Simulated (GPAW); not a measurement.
Al2O3:

```
CELL_PARAMETERS angstrom
2.88432 0.00000 0.00000
-1.44216 2.49790 0.00000
0.00000 0.00000 9.33675
ATOMIC_POSITIONS crystal
Al 0.00165 0.99416 0.15147
Al 0.00165 0.99416 0.85148
O 0.33223 0.67056 0.22133
O 0.66556 0.33723 0.99902
O 0.33223 0.67056 0.77670
```

The cell comes from a database or a generator and needn't be the stable form of this composition.

The cell isn't the ideal one: all O atoms moved 0.04 Å in one direction.

Base run:

```yaml
Program: GPAW 26.7.0
Functional: AM05
Potentials_or_basis: PAW data sets generated in the run's folder for this functional
Cutoff: 600 eV
Basis: pw
k_mesh: 9 × 9 × 3
Occupations: fermi-dirac, width 0.001 eV
Spin: no spin polarisation
```

Its results: band gap on the k mesh 4.78 eV, indirect (least direct gap 5.03 eV); electronic dielectric tensor (diagonal) 2.59, 2.60, 1.86.

Question: The run is repeated on the same cell with these changes: functional from AM05 to LDA; potentials or basis from PAW data sets generated in the run's folder for this functional to the program's PAW data sets (release 1.2.1) made for this functional. What comes out?

Answer: Band gap on the k mesh 4.72 eV, indirect (least direct gap 4.99 eV); electronic dielectric tensor (diagonal) 2.61, 2.62, 1.88.

Caveats: the long-wavelength limit can be off by a per cent or two.

A k mesh can miss the band edges.

Of two timed runs behind this (inputs of 5 atoms), the shorter took 4 min of wall time and the longer 4.1 min, on one thread of AMD EPYC 7B13 (Zen 3). The hosts were shared with other jobs, which can slow a run.
